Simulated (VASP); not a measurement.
Crystal: CuPd (Skaergaardite).

```
Pd Cu
1.0
     2.98800    0.00000    0.00000
     0.00000    2.98800    0.00000
     0.00000    0.00000    2.98800
Pd Cu
1 1
Cartesian
  1.4940 1.4940 1.4940
  0.0000 0.0000 0.0000
```

```yaml
Program: VASP 6.6.1
Task: relaxation of cell and atoms
Functional: BLYP
Dispersion: D3(BJ)
Potentials_or_basis: VASP PAW PBE potentials, release 64 (Pd, Cu)
Cutoff: 600 eV
k_mesh: 9 × 9 × 9
Occupations: fermi-dirac, width 0.05 eV
Spin: no spin polarisation
```

At the start: pressure -3.3 GPa; volume 13.34 Å³/atom.

Question: How do energy, volume and symmetry change on relaxing?

Answer: Over 3 steps the energy falls by 2.6 meV/atom and the volume is 13.09 Å³/atom (-1.9 %); space group Pm-3m (No. 221, to 0.05 Å).

Step by step:
```csv
step,energy change (eV),largest force (eV/Å),pressure (GPa),volume (Å³)
1,0.0000,0.0000,-3.29,26.68
2,0.0010,0.0000,3.75,25.63
3,-0.0053,0.0000,-0.02,26.17
```

Final structure:
```
CELL_PARAMETERS angstrom
2.96905 0.00000 0.00000
0.00000 2.96905 0.00000
0.00000 0.00000 2.96905
ATOMIC_POSITIONS crystal
Pd 0.50000 0.50000 0.50000
Cu 0.00000 0.00000 0.00000
```

Caveat: the PAW data sets were made with another functional, which shifts forces and pressure a little; pairwise dispersion overbinds metals, which lowers pressure and volume.

Cost: the BLYP+D3(BJ) cell relaxation behind this (2 atoms in its input) took 26 s on one MPI rank of Intel Xeon 6975P-C (Granite Rapids). Launch command: `mpirun -np 1 vasp_std > vasp.out`. The host was shared with other jobs, which can slow a run.
